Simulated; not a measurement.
A 5-atom cell of MgO2H2 (P-3m1) from a materials database, relaxed with r2SCAN+rVV10. It is trigonal, P-3m1 (No. 164); conventional cell a = 3.134 Å, c = 4.613 Å, 7.85 Å³ an atom. Around Mg lie 6 O at 2.09 Å; around H lie 1 O at 0.96 Å; around O lie 1 H at 0.96 Å and 3 Mg at 2.09 Å.

The axes x, y and z are those of this cell:
```
CELL_PARAMETERS angstrom
2.71122 -1.56685 0.12016
2.71122 1.56685 0.12016
-0.20432 0.00000 4.60800
ATOMIC_POSITIONS crystal
Mg 0.93852 0.06148 0.00000
H 0.27185 0.39481 0.56674
H 0.60519 0.72815 0.43326
O 0.27185 0.39480 0.77512
O 0.60520 0.72815 0.22488
```

Unstrained: With PBE the gap is 4.596 eV and direct, at Γ. r2SCAN gives a direct gap of 5.321 eV at Γ. With HSE06 the gap is 6.452 eV and direct, at Γ. Meshes: PBE 12×12×6, r2SCAN 12×12×6, HSE06 6×6×4. Strains are changes of length per length. After each strain the atoms were relaxed again with r2SCAN+rVV10 in this cell and within any symmetry left, so distortions that break it or need a larger cell weren't tested; points keep the names that they have in the unstrained zone. The values are computed, spin-unpolarised, and not measurements.

(1) Estimate what biaxial +0.86 % in x and y, z held does to the gap.

(2) Apply uniaxial +2.66 % along z, other directions held. How far does the gap move, against the unstrained cell?

(3) Apply uniaxial +3.62 % along x, other directions held. How far does the gap move, against the unstrained cell?

(4) Order the strained cells by their HSE06 gap, smallest first.
A. uniaxial +3.62 % along x, other directions held
B. biaxial +0.86 % in x and y, z held
C. uniaxial +2.66 % along z, other directions held

Results:

(1) PBE: the gap goes from 4.596 to 4.515 eV (-0.081 eV). r2SCAN: the gap goes from 5.321 to 5.233 eV (-0.087 eV). HSE06: the gap goes from 6.452 to 6.360 eV (-0.092 eV).

(2) PBE: the gap goes from 4.596 to 4.426 eV (-0.171 eV). r2SCAN: the gap goes from 5.321 to 5.133 eV (-0.188 eV). HSE06: the gap goes from 6.452 to 6.274 eV (-0.178 eV).

(3) PBE: the gap goes from 4.596 to 4.364 eV (-0.233 eV). r2SCAN: the gap goes from 5.321 to 5.074 eV (-0.247 eV). HSE06: the gap goes from 6.452 to 6.197 eV (-0.255 eV).

(4) A (6.20 eV), C (6.27 eV), B (6.36 eV).

The meshes of the hybrids are coarse, so their gaps aren't converged to the digits shown.

Wall times with 5 atoms in the input: PBE single point (4 runs), 2.7 to 3.2 s each; r2SCAN single point (4 runs), 5.7 to 7.5 s each; HSE06 single point (4 runs), 27 to 30 s each. They ran on 4 threads of Arm Neoverse V1. Launch command: `dft run input.yaml --threads 4 --pin off --max-ram 4608MiB --backend cpu --events-out ev --progress --plain --runs-dir out`. This isn't a like-for-like benchmark. The hosts were shared, and the program was a development build.
